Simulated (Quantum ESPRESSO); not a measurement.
Runs of Quantum ESPRESSO 7.5 on CsCdF3. Symmetry: Pm-3m, No. 221, cubic system. Conventional cell: a = 4.487 Å, b = 4.487 Å, c = 4.487 Å, α = 90.00°, β = 90.00°, γ = 90.00°. Around Cs (site symmetry m-3m) lie 12 F at 3.17 Å. Cd (site symmetry m-3m) is surrounded by 6 F at 2.24 Å. F (site symmetry 4/mmm) is surrounded by 2 Cd at 2.24 Å. The cell is a database's computed one.

```csv
task,level,potentials or basis,k mesh,cutoff (eV),SCF threshold,symmetry,form of the LDA correlation,gap on the mesh (eV),pressure (GPa)
band structure,PBEsol,GBRV 1.5 PBEsol,6 × 6 × 6,612,1e-09 Ry,-,-,3.13,-0.8
band structure,r2SCAN,SG15 PBE 1.2,4 × 4 × 4,1197,1e-08 Ry,off,-,4.00,(b)
band structure,LDA,GBRV 1.5 LDA,6 × 6 × 6,612,1e-09 Ry,-,PZ81,2.98,-4.3
single point,PBE,SSSP 1.3 efficiency PBE,6 × 6 × 6,816,1e-09 Ry,-,-,(a),2.8
```

Alike in all rows: no spin polarisation; cell as given; smearing fermi-dirac 0.05 eV.

**Question.** Estimate the missing entries.

**Answer.** (a) 3.29; (b) -0.9.

Caveats: spin-orbit coupling is left out, which moves the levels of the heavy elements; some levels on the path didn't converge (some runs); the potentials were made for another functional, which shifts forces and pressure (some runs).

A k mesh can miss the band edges, and the runs leave out spin-orbit coupling on Cd, Cs.

The runs don't all hold the same shells in valence.

Wall times with 5 atoms in the input: PBE single point, 69 s; PBEsol band structure, 2.3 min; LDA band structure, 2.3 min; r2SCAN band structure, 12 min. They ran on 2 MPI ranks of Intel Xeon Platinum 8259CL (Skylake/Cascade Lake). Each time covers all that its run computed. The hosts were shared, so the times are rough.
